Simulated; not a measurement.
NiO2:

```
Ni O
1.0
     2.43770   -1.40705    0.00000
     2.43770    1.40705    0.00000
    -1.60732    0.00000    4.52531
Ni O
1 2
Cartesian
  0.0000 0.0000 0.0000
  0.0413 0.0000 3.4800
  3.2268 0.0000 1.0453
```

Program: an electronic-structure code. Alike in all runs: task band structure; potentials or basis built-in PAW; spin collinear, ferromagnetic start; cell as given; k mesh 11 × 11 × 6; smearing fermi-dirac 0.05 eV.

Task: Order these runs on this cell by their pressure, lowest first.
A. level PBE; cutoff (eV) 420
B. level LDA; cutoff (eV) 420
C. level r2SCAN; cutoff (eV) 500

Result: B (-23.9 GPa), C (-18.4 GPa), A (-10.0 GPa).

Caveats: the starting moments weren't kept; the PAW data sets come from PBE, with cores solved anew for the run's functional, which leaves a small shift of forces and pressure (some runs); the magnetic or orbital state may not be the lowest (some runs).

Wall time of the runs with 3 atoms in the input: PBE band structure, 20 s; LDA band structure, 22 s; r2SCAN band structure, 52 s. They ran on one thread of Intel Xeon at 2.3 GHz. This isn't a like-for-like benchmark. The hosts were shared, and the program was a development build.
